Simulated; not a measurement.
# CrB2 (P6/mmm): magnetic orders compared

The task here is to estimate one member of a computed series from the others.

Program: an electronic-structure code. Level of theory: DFT PBE, scalar-relativistic, plane waves, PAW. These are calculated values, not measurements.

## The system as given

It takes space group P6/mmm (No. 191, hexagonal). The conventional cell has a = 2.958 Å, b = 2.958 Å, c = 3.029 Å, α = 90.00°, β = 90.00°, γ = 120.00°. Cr (site symmetry 6/mmm) is surrounded by 12 B at 2.28 Å. Around B (site symmetry -6m2) lie 3 B at 1.71 Å and 6 Cr at 2.28 Å.

Structure file:

```cif
data_structure
_symmetry_space_group_name_H-M 'P 1'
_symmetry_Int_Tables_number 1
_cell_length_a 2.9583
_cell_length_b 2.9583
_cell_length_c 3.0294
_cell_angle_alpha 90.000
_cell_angle_beta 90.000
_cell_angle_gamma 120.000
_cell_volume 22.96
loop_
_atom_site_label
_atom_site_type_symbol
_atom_site_fract_x
_atom_site_fract_y
_atom_site_fract_z
_atom_site_occupancy
Cr1 Cr 0.00000 0.00000 0.00000 1
B1 B 0.33333 0.66667 0.50000 1
B2 B 0.66667 0.33333 0.50000 1
```

This cell comes from an earlier session at PBE: 7.653 Å³/atom at -0.04 GPa, on a 16×16×14 mesh.

The first run:

Contents of input.yaml:

```yaml
crystal:
  lattice:
    - [2.9583276171, 0.0, 0.0]
    - [-1.4791638086, 2.5619868692, 0.0]
    - [0.0, 0.0, 6.0587429872]
  atoms:
    - { symbol: Cr, position: [0.0, 0.0, 0.0], spin: 2.0 }
    - { symbol: B, position: [0.3333333333, 0.6666666667, 0.25] }
    - { symbol: B, position: [0.6666666667, 0.3333333333, 0.25] }
    - { symbol: Cr, position: [0.0, 0.0, 0.5], spin: 2.0 }
    - { symbol: B, position: [0.3333333333, 0.6666666667, 0.75] }
    - { symbol: B, position: [0.6666666667, 0.3333333333, 0.75] }
basis:
  ecutwfc: 420
  ecutrho_ratio: 4
kpoints:
  mp_grid: { grid: [12, 12, 6] }
hamiltonian:
  xc: pbe
scf:
  occupations: { method: gaussian, width: 0.05 }
  lower_state_search: "off"
output:
  forces: true
  stress: true
  eigenvalues: true
  populations: true
magnetization:
  spin_polarized: true
```

The run is started by

```bash
$ dft run input.yaml --threads 4 --pin off --max-ram 10240MiB --backend cpu --events-out ev --progress --plain --runs-dir out
```

Steps of the session up to this table: Ferromagnetic, larger cell; Antiferromagnetic, propagation vector (0, 0, 1/2); Antiferromagnetic, propagation vector (0, 1/2, 1/2); Antiferromagnetic, propagation vector (0, 1/2, 0).

One of the session's tables, all rows but one given; the rest of the session is left out.

| order | above the lowest (meV/atom) | largest moment (μB) | pressure (GPa) |
| --- | --- | --- | --- |
| ferromagnetic | ? | ? | ? |
| antiferromagnetic, propagation vector (0, 0, 1/2) | 22.3 | 1.27 | 1.8 |
| antiferromagnetic, propagation vector (0, 1/2, 1/2) | 15.6 | 1.30 | 2.2 |
| antiferromagnetic, propagation vector (0, 1/2, 0) | 0.0 | 1.17 | 0.9 |

Estimate the missing values for ferromagnetic.

**Answer.** above the lowest (meV/atom): 13.5; largest moment (μB): 1.00; pressure (GPa): 0.0. In the column «above the lowest (meV/atom)» it lies between antiferromagnetic, propagation vector (0, 1/2, 0) (0.0) and antiferromagnetic, propagation vector (0, 1/2, 1/2) (15.6).

The first row is the run of the earlier session that started with parallel moments (-1230.1992 eV/atom).

Limits of these values: Only these orders were tried, at zero temperature; the one found in experiment may not be among them.

Wall-clock times, where recorded: PBE single point (6 runs, 6 atoms), 1.7 to 6.9 s each; PBE cell relaxation (2 runs, 3 to 6 atoms), 7.5 to 18 s each. They ran on 4 threads of AMD EPYC 9R45 (Zen 5). Each time covers all that its run computed. The hosts were shared, so the times are rough. The program was a development build.
